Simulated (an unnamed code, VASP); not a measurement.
**Two plane-wave programs on AlN**

```
Al N
1.0
     3.28957    0.00000    0.00000
    -1.64478    2.84885    0.00000
     0.00000    0.00000    4.12720
Al N
2 2
Direct
  0.33333 0.66667 0.75000
  0.66667 0.33333 0.25000
  0.33333 0.66667 0.25000
  0.66667 0.33333 0.75000
```

Measurements of this composition are mostly on another form, of space group No. 186.

Alike in both runs: functional r2SCAN; dispersion rVV10; k mesh 9 × 9 × 6; occupations gaussian, width 0.02 eV; no spin polarisation.

The unnamed code relaxed the structure, and its values are those at the end. VASP's run is a single point on that final structure, the one shown.

|  | VASP | unnamed code |
| --- | --- | --- |
| version | VASP 6.6.1 | unnamed code |
| potentials or method | VASP PAW PBE potentials, release 64 (Al, N) | scalar-relativistic, plane waves, PAW |
| plane-wave cutoff (eV) | 520 | 500 |
| valence electrons in the cell | 16 | 16 |

The unnamed code gave:

- gap on the k mesh at the Fermi level (eV): 4.01
- least direct gap on the mesh (eV): 4.01
- pressure (GPa): 0.0

Problem. Estimate VASP's values.

Solution. gap on the k mesh at the Fermi level (eV): 4.05; least direct gap on the mesh (eV): 4.05; pressure (GPa): -0.4.

With one functional, cell and mesh, what is left measures potentials, basis and numerics.

Caveats: the PAW data sets were made with another functional, which shifts forces and pressure a little (VASP). r2SCAN opens gaps a little over a GGA but as a rule still falls short of measured ones.

Time and hardware:

- unnamed code: 63 s of wall time on 2 threads of an AMD EPYC (Zen 3), started by `dft run input.yaml --threads 2 --pin off --max-ram 5120MiB --backend cpu --events-out ev --progress --plain --runs-dir out`.

Each run was timed once on a shared host, so it is rough. The unnamed code's time covers its whole relaxation, of 6 steps. The unnamed code was a development build. These times show the scale of the cost.
